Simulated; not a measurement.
TiAu:

```xyz
4
Lattice="3.3223 0.0000 0.0000 0.0000 3.3223 0.0000 0.0000 0.0000 6.1029" Properties=species:S:1:pos:R:3 pbc="T T T"
Au    1.6611    0.0000    3.9038
Au    0.0000    1.6611    2.1992
Ti    1.6611    0.0000    0.8270
Ti    0.0000    1.6611    5.2760
```

Measurements of this composition are mostly on another form, of space group No. 51.

Base run:

- Program: an electronic-structure code
- Functional: PBEsol
- Potentials or basis: built-in PAW
- Cutoff: 420 eV (not typed: the program's choice for these potentials)
- k mesh: 8 × 8 × 5
- Occupations: fermi-dirac, width 0.05 eV
- Spin: spin-orbit coupling, no magnetisation

Its results: band gap on the k mesh none (metal or under the smearing width); pressure -4.6 GPa; largest force 0.084 eV/Å.

Q: The run is repeated on the same cell with these changes: spin from spin-orbit coupling, no magnetisation to no spin polarisation; potential files from those of the base run to others of the same set. What comes out?

A: Band gap on the k mesh none (metal or under the smearing width); pressure -3.7 GPa; largest force 0.020 eV/Å.

Caveats: the PAW data sets come from PBE, with cores solved anew for the run's functional, which leaves a small shift of forces and pressure; spin-orbit coupling is left out, which moves the levels of the heavy elements (some runs).

Wall time of the runs with 4 atoms in the input: PBEsol band structure, 10 s; PBEsol band structure with spin-orbit coupling, 99 s. They ran on 2 threads of Arm Neoverse V2. The times give a sense of scale, and aren't a controlled comparison. The hosts were shared, and the program was a development build.
